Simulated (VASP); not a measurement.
Input of a VASP 6.6.1 run:

The input INCAR:

```
SYSTEM = HfTe2
PREC = Accurate ; ENCUT = 520
EDIFF = 1E-6 ; ISMEAR = 0
SIGMA = 0.03 ; LREAL = .False.
LASPH = .True. ; NELM = 80
ALGO = Fast ; ISIF = 2
LWAVE = .False. ; LCHARG = .False.
LMAXMIX = 4 ; LDIPOL = .True.
IDIPOL = 3 ; DIPOL = 0.5 0.5 0.500
GGA = PE ; IVDW = 12
NBANDS = 31 ; LVHAR = .True.
LVACPOTAV = .True. ; KPAR = 2
```

File KPOINTS:

```
Automatic mesh
0
Gamma
  9 9 1
  0 0 0
```

File POSCAR:

```
HfTe2                                   
1.0
    3.8985315461      0.0000000001      0.0000000000
   -1.9492657779      3.3762273545      0.0000000000
    0.0000000000      0.0000000000     28.5105784500
  Te              Hf            
     4     2
Direct
     0.6666666699999979    0.3333333400000029    0.3213385774854323
     0.3333333300000021    0.6666666599999971    0.4468650069044824
     0.6666666699999979    0.3333333400000029    0.5531349930955175
     0.3333333300000021    0.6666666599999971    0.6786614225145675
     0.0000000000000000    0.0000000000000000    0.3843254094028929
     0.0000000000000000    0.0000000000000000    0.6156745905971144
```

KPOINTS_OPT

```
explicit points
67
Reciprocal
 0.0000000000  0.0000000000  0.0000000000 1
 0.0357142900  0.0000000000  0.0000000000 1
 0.0714285700  0.0000000000  0.0000000000 1
 0.1071428600  0.0000000000  0.0000000000 1
 0.1428571400  0.0000000000  0.0000000000 1
 0.1785714300  0.0000000000  0.0000000000 1
 0.2142857100  0.0000000000  0.0000000000 1
 0.2500000000  0.0000000000  0.0000000000 1
 0.2857142900  0.0000000000  0.0000000000 1
 0.3214285700  0.0000000000  0.0000000000 1
 0.3571428600  0.0000000000  0.0000000000 1
 0.3928571400  0.0000000000  0.0000000000 1
 0.4285714300  0.0000000000  0.0000000000 1
 0.4642857100  0.0000000000  0.0000000000 1
 0.5000000000  0.0000000000  0.0000000000 1
 0.4791666700  0.0416666700  0.0000000000 1
 0.4583333300  0.0833333300  0.0000000000 1
 0.4375000000  0.1250000000  0.0000000000 1
 0.4166666700  0.1666666700  0.0000000000 1
 0.3958333300  0.2083333300  0.0000000000 1
 0.3750000000  0.2500000000  0.0000000000 1
 0.3541666700  0.2916666700  0.0000000000 1
 0.3333333300  0.3333333300  0.0000000000 1
 0.3137254900  0.3137254900  0.0000000000 1
 0.2941176500  0.2941176500  0.0000000000 1
 0.2745098000  0.2745098000  0.0000000000 1
 0.2549019600  0.2549019600  0.0000000000 1
 0.2352941200  0.2352941200  0.0000000000 1
 0.2156862700  0.2156862700  0.0000000000 1
 0.1960784300  0.1960784300  0.0000000000 1
 0.1764705900  0.1764705900  0.0000000000 1
 0.1568627500  0.1568627500  0.0000000000 1
 0.1372549000  0.1372549000  0.0000000000 1
 0.1176470600  0.1176470600  0.0000000000 1
 0.0980392200  0.0980392200  0.0000000000 1
 0.0784313700  0.0784313700  0.0000000000 1
 0.0588235300  0.0588235300  0.0000000000 1
 0.0392156900  0.0392156900  0.0000000000 1
 0.0196078400  0.0196078400  0.0000000000 1
 0.0000000000  0.0000000000  0.0000000000 1
 0.0000000000  0.0000000000  0.0000000000 1
 0.0076249200 -0.0038124600  0.0000000000 1
-0.0076249200  0.0038124600  0.0000000000 1
 0.0222393600 -0.0111196800  0.0000000000 1
-0.0222393600  0.0111196800  0.0000000000 1
-0.0000000000  0.0066033800  0.0000000000 1
 0.0000000000 -0.0066033800  0.0000000000 1
-0.0000000000  0.0192598500  0.0000000000 1
 0.0000000000 -0.0192598500  0.0000000000 1
 0.5000000000  0.0000000000  0.0000000000 1
 0.5076249200 -0.0038124600  0.0000000000 1
 0.4923750800  0.0038124600  0.0000000000 1
 0.5222393600 -0.0111196800  0.0000000000 1
 0.4777606400  0.0111196800  0.0000000000 1
 0.5000000000  0.0066033800  0.0000000000 1
 0.5000000000 -0.0066033800  0.0000000000 1
 0.5000000000  0.0192598500  0.0000000000 1
 0.5000000000 -0.0192598500  0.0000000000 1
 0.3333333300  0.3333333300  0.0000000000 1
 0.3409582500  0.3295208700  0.0000000000 1
 0.3257084100  0.3371457900  0.0000000000 1
 0.3555726900  0.3222136500  0.0000000000 1
 0.3110939700  0.3444530100  0.0000000000 1
 0.3333333300  0.3399367100  0.0000000000 1
 0.3333333300  0.3267299500  0.0000000000 1
 0.3333333300  0.3525931800  0.0000000000 1
 0.3333333300  0.3140734800  0.0000000000 1
```

Potentials or basis: VASP PAW PBE potentials, release 64 (Te, Hf_pv).

Command:

```console
$ cat potpaw_PBE.64/Te/POTCAR potpaw_PBE.64/Hf_pv/POTCAR > POTCAR
$ mpirun -np 2 vasp_std > vasp.out
```

Q: Estimate the largest force.

A: 0.003 eV/Å.

Q: Estimate the band gap along the path.

A: None (metal or under the smearing width).

Forces in eV/Å, atoms in the order of the input:
```
Te   0.000  0.000  0.000
Te   0.000  0.000  0.003
Te   0.000  0.000 -0.003
Te   0.000  0.000  0.000
Hf   0.000  0.000 -0.003
Hf   0.000  0.000  0.003
```

Caveat: spin-orbit coupling is left out, which moves the levels of the heavy elements.

The PBE+D3(BJ) band structure behind this (6 atoms in its input) took 4.7 min of wall time on 2 MPI ranks of Intel Xeon Platinum 8559C (Emerald Rapids). The host was shared with other jobs, which can slow a run.
